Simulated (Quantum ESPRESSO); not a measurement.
## CuF2 under changes of volume

One of the cells (27.714 Å³/atom); the others are scaled copies at fixed shape and fractional positions:

```
Cu F
1.0
    -1.86640    1.86640    5.96693
     1.86640   -1.86640    5.96693
     1.86640    1.86640   -5.96693
Cu F
1 2
Cartesian
  0.0000 0.0000 0.0000
  1.8664 0.0000 0.0000
  0.0000 1.8664 0.0000
```

The cell comes from a database or a generator and needn't be the stable form of this composition.

| Property | Result |
| --- | --- |
| Program | Quantum ESPRESSO 7.5 |
| Functional | PBEsol |
| Potentials or basis | GBRV 1.5 PBEsol |
| Cutoff | 762 eV |
| Density cutoff | 6095 eV |
| k mesh | 10 × 10 × 10 |
| Occupations | fermi-dirac, width 0.05 eV |
| Spin | no spin polarisation |

```csv
volume (Å³/atom),energy over the lowest point (meV/atom),pressure (GPa)
26.051,5.95,1.8
26.605,1.15,0.7
27.160,0.00,-0.3
27.714,2.10,-1.1
28.268,7.07,-1.9
28.823,?,?
29.377,24.43,-3.2
```

**Question.** What does the run at 28.823 Å³/atom give?

**Answer.** Energy over the lowest point 14.63 meV/atom; pressure -2.6 GPa.

Worked out: A Birch-Murnaghan fit of order 3 (a polynomial in V^(-2/3)) to the other rows has its minimum at 27.07 Å³/atom with B0 = V·E''(V) = 47 GPa and B' = 4.8 at fixed shape and positions, which overstates the stiffness. It gives 14.62 meV/atom at 28.823 Å³/atom, against the run's 14.63, and -dE/dV = -2.5 GPa, against -2.6.

Energies are extrapolated to zero smearing.

Caveats: an odd number of electrons without spin polarisation forces a metal; a magnetic or distorted state may lie lower; the run has no spin polarisation.

Cost: 7 timed runs behind this (PBEsol single point; inputs of 3 atoms) took 2.5 to 2.6 min of wall time each (median 2.6 min), on 2 MPI ranks of Arm Neoverse V2. Launch command: `OMP_NUM_THREADS=1 mpirun -n 2 pw.x -nk 2 -in pw.in > pw.out`. The hosts were shared, so the times are rough.
